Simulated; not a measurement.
Calculated field gradients at the nuclei for ZrO2

The cell is an entry of the Crystallography Open Database (COD), ions relaxed with PBE at fixed cell.

```
CELL_PARAMETERS angstrom
5.26000 0.00000 0.00000
0.00000 5.06800 0.00000
0.00000 0.00000 5.07700
ATOMIC_POSITIONS crystal
Zr 0.96898 0.73294 0.75353
Zr 0.03102 0.26706 0.25353
Zr 0.46898 0.26706 0.75353
Zr 0.53102 0.73294 0.25353
O 0.63149 0.92871 0.88941
O 0.36851 0.07129 0.38941
O 0.13149 0.07129 0.88941
O 0.86851 0.92871 0.38941
O 0.76717 0.46096 0.00106
O 0.23283 0.53904 0.50106
O 0.26717 0.53904 0.00106
O 0.73283 0.46096 0.50106
```

Sites (sets of like atoms) are named by element and the number of their first atom in this list.

All values are calculated (DFT, PBE, plane waves and PAW, scalar-relativistic, 420 eV cutoff, Γ-centred 6×6×6 k-points, Fermi–Dirac smearing 0.02 eV), not measured.

Conventions: |V_zz| ≥ |V_yy| ≥ |V_xx|, η = (V_xx − V_yy)/V_zz, C_Q = eQV_zz/h. Directions are in the Cartesian axes of the cell vectors above, for the atom listed; none is given where the gradient is under 0.02 or η is above 0.95.

```
site  first atom                               first shell  V_zz (10²¹ V/m²)     η  direction of V_zz (x, y, z)
  Zr           1                        7 O at 2.04–2.26 Å              4.42  0.82              0.14 -0.25 0.96
  O5           5  3 Zr at 2.04–2.16 Å; also 1 Zr at 3.28 Å             -2.53  0.65               0.68 0.69 0.23
  O9           9                       4 Zr at 2.13–2.26 Å              2.09  0.23               0.66 0.72 0.22
```

At this cell the PBE pressure is 6 GPa, so with PBE the cell would grow if it were relaxed. Without spin–orbit coupling (the program notes it for Zr) the gradients can shift by some per cent, and by up to a factor of two, as the program warns.

The run behind this (12 atoms in its input) needed 15 s on 4 threads of AMD EPYC 9R45 (Zen 5), with a peak memory of 0.89 GiB. The command was `dft run input.yaml --threads 4 --pin off --max-ram 8192MiB --backend cpu --events-out ev --progress --plain --runs-dir out`. The host was shared, and the program was a development build.
